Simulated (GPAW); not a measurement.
Write an ASE script for GPAW 26.7.0 that does the following.

```
Task                : band structure
Functional          : PBE
Potentials or basis : PAW data sets generated in the run's folder for this functional
Cutoff              : 800 eV
Basis               : pw
k mesh              : 6 × 6 × 6
Occupations         : fermi-dirac, width 0.05 eV
Spin                : no spin polarisation
Maxiter             : 150
Band path           : GXWKGLUWLK,UX
Band points         : 80
```

The structure of BaF2 (Frankdicksonite) lies in BaF2.cif:

```cif
data_BaF2
_cell_length_a 4.38413275
_cell_length_b 4.38413275
_cell_length_c 4.38413275
_cell_angle_alpha 60.00000000
_cell_angle_beta 60.00000000
_cell_angle_gamma 60.00000000
_space_group_name_H-M_alt 'P1'
_space_group_name_Hall 'P 1'
_space_group_IT_number 1
loop_
_space_group_symop_operation_xyz
'x,y,z'
loop_
_atom_site_label
_atom_site_type_symbol
_atom_site_symmetry_multiplicity
_atom_site_Wyckoff_symbol
_atom_site_fract_x
_atom_site_fract_y
_atom_site_fract_z
_atom_site_occupancy
Ba1 Ba 1 a 0.0000000000 0.0000000000 0.0000000000 1
F1 F 1 a 0.7500000000 0.7500000000 0.7500000000 1
F2 F 1 a 0.2500000000 0.2500000000 0.2500000000 1
```

These files were run (other wordings do the same):

run.py

```python
from ase.dft.bandgap import bandgap
from ase.io import read, write
from ase.units import GPa
from gpaw import GPAW, PW, setup_paths

setup_paths.insert(0, '.')

atoms = read('BaF2.cif')

calc = GPAW(mode=PW(800),
            xc='PBE',
            kpts={'size': (6, 6, 6), 'gamma': True},
            occupations={'name': 'fermi-dirac', 'width': 0.05},
            nbands=22,
            convergence={'density': 1e-05, 'energy': 1e-05},
            maxiter=150,
            txt='gpaw.txt')
atoms.calc = calc
energy = atoms.get_potential_energy()
forces = atoms.get_forces()
stress = atoms.get_stress()
calc.write('gs.gpw')
write('result.traj', atoms)
print(f'Energy: {energy:.6f} eV')
print('Forces (eV/A):')
print(forces.round(4))
print('Stress (GPa):', (stress / GPa).round(3))
print('Fermi level:', round(calc.get_fermi_level(), 4), 'eV')
print(f'Gap: {bandgap(calc)[0]:.4f} eV, direct: {bandgap(calc, direct=True)[0]:.4f} eV')

path = atoms.cell.bandpath('GXWKGLUWLK,UX', npoints=80, eps=1e-4)
bs_calc = calc.fixed_density(kpts=path, symmetry='off', nbands=35,
                             convergence={'bands': 'CBM+6.0', 'eigenstates': 1e-6}, txt='bands.txt')
bs = bs_calc.band_structure()
bs.write('bs.json')
print(f'Gap on the path: {bandgap(bs_calc)[0]:.4f} eV')
```

Potentials or basis: PAW data sets generated in the run's folder for this functional, pw.

Launch:

```console
$ gpaw-setup -f PBE Ba F
$ OMP_NUM_THREADS=1 python run.py
```

Results of the run:

- Pressure: 1.0 GPa
- Band gap on the k mesh: 6.80 eV, indirect (least direct gap 6.87 eV)
- Band gap along the path: 6.78 eV, indirect (least direct gap 6.87 eV)

Caveat: spin-orbit coupling is left out, which moves the levels of the heavy elements.

Run time: 85 s on 1 thread of Intel(R) Xeon(R) Platinum 8375C CPU @ 2.90GHz (Ice Lake), on a shared host, peak memory 0.41 GiB.
